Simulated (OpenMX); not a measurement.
The system is ZnAg.

```
Ag Zn
1.0
     3.15600    0.00000    0.00000
     0.00000    3.15600    0.00000
     0.00000    0.00000    3.15600
Ag Zn
1 1
Direct
  0.00000 0.00000 0.00000
  0.50000 0.50000 0.50000
```

- Program: OpenMX 3.8.5
- Task: single point
- Functional: PBE
- Potentials or basis: OpenMX 2013 PBE set, Ag7.0-s3p2d2, Zn6.0H-s3p2d2, grid cutoff 500 Ry
- k mesh: 9 × 9 × 9
- Occupations: fermi-dirac, width 0.05 eV
- Spin: no spin polarisation

On this cell: pressure 4.2 GPa; largest force zero by symmetry; band gap on the k mesh none (metal or under the smearing width).

The same run follows on a disturbed copy (atoms moved at random, drawn with an rms of 0.05 Å):

```
CELL_PARAMETERS angstrom
3.15600 0.00000 0.00000
0.00000 3.15600 0.00000
0.00000 0.00000 3.15600
ATOMIC_POSITIONS crystal
Ag 0.99086 0.00157 0.01541
Zn 0.51026 0.50620 0.49614
```

Task: What does the disturbed cell give?

Result: The energy (extrapolated to zero smearing) moves by +7.4 meV/atom; pressure 4.6 GPa; largest force 0.348 eV/Å; band gap on the k mesh none (metal or under the smearing width).

Forces in eV/Å, atoms in the order of the input:
```
Ag   0.237  0.068 -0.245
Zn  -0.235 -0.051  0.251
```

Caveats: the basis of atomic orbitals isn't converged, which shifts pressures, moduli and gaps.

Cost: of two timed runs behind this (PBE single point; inputs of 2 atoms), the shorter needed 1.8 min of wall time and the longer 1.9 min, on one thread of Arm Neoverse V1. Launch command: `openmx ZnAg.dat -nt 1 > ZnAg.std`. The hosts were shared, so the times are rough.
